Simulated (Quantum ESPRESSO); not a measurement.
**MgSe: equation of state with PBE**

Crystal: MgSe.

```
CELL_PARAMETERS angstrom
0.00000 2.96893 2.96893
2.96893 0.00000 2.96893
2.96893 2.96893 0.00000
ATOMIC_POSITIONS crystal
Se 0.75000 0.75000 0.75000
Mg 0.00000 0.00000 0.00000
```

The cell comes from a database or a generator and needn't be the stable form of this composition.

| Quantity | Value |
| --- | --- |
| Program | Quantum ESPRESSO 7.5 |
| Task | equation of state |
| Functional | PBE |
| Potentials or basis | SSSP 1.3 efficiency PBE |
| Cutoff | 748 eV |
| Density cutoff | 5987 eV |
| k mesh | 8 × 8 × 8 |
| Occupations | fermi-dirac, width 0.05 eV |
| Spin | no spin polarisation |

The equilibrium volume is 26.88 Å³/atom. The bulk modulus is 46 GPa and the pressure derivative of the bulk modulus is 4.1.

Energy against volume, from the lowest point:
```
volume (Å³/atom)  energy (meV/atom)
          24.600              31.87
          25.123              18.19
          25.646               8.57
          26.170               2.62
          26.693               0.00
          27.216               0.38
          27.740               3.49
```

All runs of the series together: 2.1 min on 1 thread of Arm Neoverse V1, with other jobs on the host.
